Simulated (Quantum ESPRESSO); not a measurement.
Runs of Quantum ESPRESSO 7.5 on Li3Sb. It takes space group Fm-3m (No. 225, cubic). Conventional cell: a = 6.545 Å, b = 6.545 Å, c = 6.545 Å, α = 90.00°, β = 90.00°, γ = 90.00°. Sb (site symmetry m-3m) has 8 Li at 2.83 Å as nearest neighbours. Li (site symmetry -43m) is surrounded by 4 Sb at 2.83 Å and 4 Li at 2.83 Å. Around Li (site symmetry m-3m) lie 8 Li at 2.83 Å. The cell comes from a database or a generator and needn't be the stable form of this composition.

| task | level | potentials or basis | k mesh | cutoff (eV) | form of the LDA correlation | SCF threshold | symmetry | gap on the mesh (eV) | pressure (GPa) | V0 of scaled cells (Å³/atom) | B0 (GPa) |
| --- | --- | --- | --- | --- | --- | --- | --- | --- | --- | --- | --- |
| equation of state | PBEsol | GBRV 1.5 PBEsol | 7 × 7 × 7 | 612 | - | 8e-10 Ry | - | - | - | (b) | 34 |
| band structure | LDA | GBRV 1.5 LDA | 7 × 7 × 7 | 612 | PZ81 | 8e-10 Ry | - | 0.83 | -2.5 | - | - |
| band structure | r2SCAN | SG15 PBE 1.2 | 5 × 5 × 5 | 952 | - | 1e-08 Ry | off | (c) | -0.5 | - | - |
| band structure | PBEsol | GBRV 1.5 PBEsol | 7 × 7 × 7 | 612 | - | 8e-10 Ry | - | 0.81 | -0.9 | - | - |
| equation of state | r2SCAN | SG15 PBE 1.2 | 5 × 5 × 5 | 952 | - | 1e-08 Ry | off | - | - | (a) | 34 |

Alike in all rows: no spin polarisation; cell as given; smearing fermi-dirac 0.05 eV.

Problem. Estimate the missing entries.

Solution. (a) 17.28; (b) 17.07; (c) 1.43.

Caveats: spin-orbit coupling is left out, which moves the levels of the heavy elements (some runs); the mesh misses the band edges, which the band path finds closer together (some runs); the potentials were made for another functional, which shifts forces and pressure (some runs).

A k mesh can miss the band edges, and the runs leave out spin-orbit coupling on Sb.

Runs at the PBE level aren't shown here.

Wall time of the runs with 4 atoms in the input: LDA band structure, 24 s; PBEsol band structure, 25 s; PBEsol equation of state, 59 s; r2SCAN band structure, 2.6 min; r2SCAN equation of state, 10 min. They ran on 2 MPI ranks of Intel Xeon 6975P-C (Granite Rapids). Launch command of the longest: `OMP_NUM_THREADS=1 mpirun -n 2 pw.x -nk 2 -in pw.in > pw.out`. Each time covers all that its run computed. The hosts were shared with other jobs.
